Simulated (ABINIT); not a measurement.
Wanted: the native input for an ABINIT 10.8.3 (patched build) run.

* Task: band structure
* Functional: PBEsol
* Potentials or basis: PseudoDojo NC SR PBEsol v0.4.1 standard
* Cutoff: 1143 eV
* k mesh: 9 × 9 × 7
* Occupations: fermi-dirac, width 0.05 eV
* Spin: no spin polarisation

Crystal: TiPd.

```
Pd Ti
1.0
     2.81471    0.00000    0.00000
     0.00000    2.81471    0.00000
     0.00000    0.00000    3.86576
Pd Ti
1 1
Direct
  0.50000 0.50000 0.50000
  0.00000 0.00000 0.00000
```

The cell comes from a database or a generator and needn't be the stable form of this composition.

The input as run:

run.abi

```
# Datasets: ground state, then fixed potential
ndtset 2

# Pseudopotentials
pp_dirpath "./"
pseudos "Pd.upf, Ti.upf"

# Structure
acell 3*1.0
rprim
     5.3190292061     0.0000000000     0.0000000000
     0.0000000000     5.3190292061     0.0000000000
     0.0000000000     0.0000000000     7.3052356760
ntypat 2
znucl 46 22
natom 2
typat 1 2
xred
     0.5000000000     0.5000000000     0.5000000000
     0.0000000000     0.0000000000     0.0000000000

# Plane-wave basis
ecut 42.0

# Exchange and correlation
ixc -116133

# Bands and occupations
occopt 3
tsmear 0.05 eV

# SCF cycle
nstep 100

# Output
iomode 3
prtwf 0
prteig 0
prtebands 0
enunit 1
prtden1 1

# Dataset 1
kptopt1 1
ngkpt1 9 9 7
nshiftk1 1
shiftk1 0.0 0.0 0.0
nband1 19
tolvrs1 1.0e-10

# Dataset 2: bands along G-X-M-G-Z-R-A-Z
iscf2 -2
getden2 1
nband2 25
nbdbuf2 4
tolwfr2 1.0e-11
kptopt2 -7
ndivsm2 6
prteig2 1
prtvol2 -3
kptbounds2
     0.0000000000     0.0000000000     0.0000000000
     0.0000000000     0.5000000000     0.0000000000
     0.5000000000     0.5000000000     0.0000000000
     0.0000000000     0.0000000000     0.0000000000
     0.0000000000     0.0000000000     0.5000000000
     0.0000000000     0.5000000000     0.5000000000
     0.5000000000     0.5000000000     0.5000000000
     0.0000000000     0.0000000000     0.5000000000
```

Potentials or basis: PseudoDojo NC SR PBEsol v0.4.1 standard.

Command:

```sh
$ abinit run.abi > log 2>&1
```

It gave:

| Quantity | Value |
| --- | --- |
| Pressure | -4.0 GPa |
| Band gap on the k mesh | none (metal or under the smearing width) |
| Valence electrons inside the program's atomic spheres | Pd 15.23; Ti 9.48 |

Run time: 3.4 min on 1 thread of Arm Neoverse V1, on a shared host, peak memory 0.13 GiB.
